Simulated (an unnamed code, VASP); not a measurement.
MoSe2 in VASP and in the unnamed code

INCAR

```
SYSTEM = MoSe2
  ALGO = Normal
  EDIFF = 1E-7
  ENCUT = 520
  GGA = PS
  ISIF = 2
  ISMEAR = 0
  ISPIN = 2
  LASPH = .True.
  LCHARG = .False.
  LMAXMIX = 4
  LORBIT = 11
  LREAL = .False.
  LWAVE = .False.
  MAGMOM = 0 0 0
  NBANDS = 24
  NELM = 150
  PREC = Accurate
  SIGMA = 0.05
```

Contents of KPOINTS:

```
k-points
0
Gamma
  7 7 7
  0 0 0
```

POSCAR

```
MoSe2
1.0
    1.6460005300      0.9503188500      6.4639983700
   -1.6460005300      0.9503188500      6.4639983700
    0.0000000000     -1.9006377000      6.4639983700
Mo Se
1 2
Direct
    0.6667000000      0.6667000000      0.6667000000
    0.2503666667      0.2503666667      0.2503666667
    0.4167000000      0.4167000000      0.4167000000
```

Input for the unnamed code:

```yaml
crystal:
  lattice:
    - [1.64600053, 0.95031885, 6.46399837]
    - [-1.64600053, 0.95031885, 6.46399837]
    - [0.0, -1.9006377, 6.46399837]
  atoms:
    - { symbol: Mo, position: [0.6667, 0.6667, 0.6667], spin: 3.0 }
    - { symbol: Se, position: [0.2503666667, 0.2503666667, 0.2503666667] }
    - { symbol: Se, position: [0.4167, 0.4167, 0.4167] }
basis:
  ecutwfc: 420
  ecutrho_ratio: 4
kpoints:
  mp_grid: { grid: [7, 7, 7] }
hamiltonian:
  xc: pbesol
  hubbard:
    sites:
      - { site: 0, l: d, u_eff: 0.0, starting_ns: [{ spin: up, occupation_matrix: s0up }, { spin: down, occupation_matrix: s0down }] }
    occupation_matrices:
      s0up:
        matrix:
          - [0.96576, -0.0113, -0.0028, -0.05984, 0.01701]
          - [-0.0113, 0.93227, 0.01716, -0.1373, 0.12308]
          - [-0.0028, 0.01716, 0.88808, -0.11227, -0.24126]
          - [-0.05984, -0.1373, -0.11227, 0.05858, 0.0111]
          - [0.01701, 0.12308, -0.24126, 0.0111, 0.10531]
      s0down:
        matrix:
          - [0.02, 0.0, 0.0, 0.0, 0.0]
          - [0.0, 0.02, 0.0, 0.0, 0.0]
          - [0.0, 0.0, 0.02, 0.0, 0.0]
          - [0.0, 0.0, 0.0, 0.02, 0.0]
          - [0.0, 0.0, 0.0, 0.0, 0.02]
    ns_hold: until_converged
scf:
  occupations: { method: gaussian, width: 0.05 }
  lower_state_search: "off"
  max_iter: 150
output:
  forces: true
  stress: true
  eigenvalues: true
  populations: true
  hubbard: { sites: [{ site: 0, l: d }] }
magnetization:
  spin_polarized: true
```

Alike in both runs: task single point; functional PBEsol; k mesh 7 × 7 × 7; occupations gaussian, width 0.05 eV; collinear spin.

|  | VASP | unnamed code |
| --- | --- | --- |
| version | VASP 6.6.1 | unnamed code |
| potentials or method | VASP PAW PBE potentials, release 64 (Mo_sv, Se) | scalar-relativistic, plane waves, PAW |
| plane-wave cutoff (eV) | 520 | 420 |
| valence electrons in the cell | 26 | 46 |

VASP gave:

| Quantity | Value |
| --- | --- |
| gap on the k mesh at the Fermi level (eV) | 1.04 |
| least direct gap on the mesh (eV) | 1.82 |
| pressure (GPa) | 3.2 |
| largest component of the traceless stress (GPa) | 3.66 |
| rms of the force components (eV/Å) | 0.384 |
| net moment per atom (μB) | 0.00 |

What did the unnamed code give for the same quantities?

gap on the k mesh at the Fermi level (eV): 1.04; least direct gap on the mesh (eV): 1.82; pressure (GPa): 2.9; largest component of the traceless stress (GPa): 3.58; rms of the force components (eV/Å): 0.360; net moment per atom (μB): 0.00.

Atom by atom the forces differ by 0.024 eV/Å (rms over components). The two sets of potentials don't hold the same shells in valence. The unnamed code warned: «seeded_moment_not_kept».

Caveats: the PAW data sets were made with another functional, which shifts forces and pressure a little (VASP); an odd mesh through Γ misses points on the zone boundary, where band edges often lie.

Run times:

- unnamed code: 60 s of wall time on 2 threads of an Intel Xeon 6975P-C (Granite Rapids), started by `dft run input.yaml --threads 2 --pin off --max-ram 3072MiB --backend cpu --events-out ev --progress --plain --runs-dir out`.

Each run was timed once on a host shared with other jobs, which can slow it. A time includes anything else that the run computed. The unnamed code was a development build.
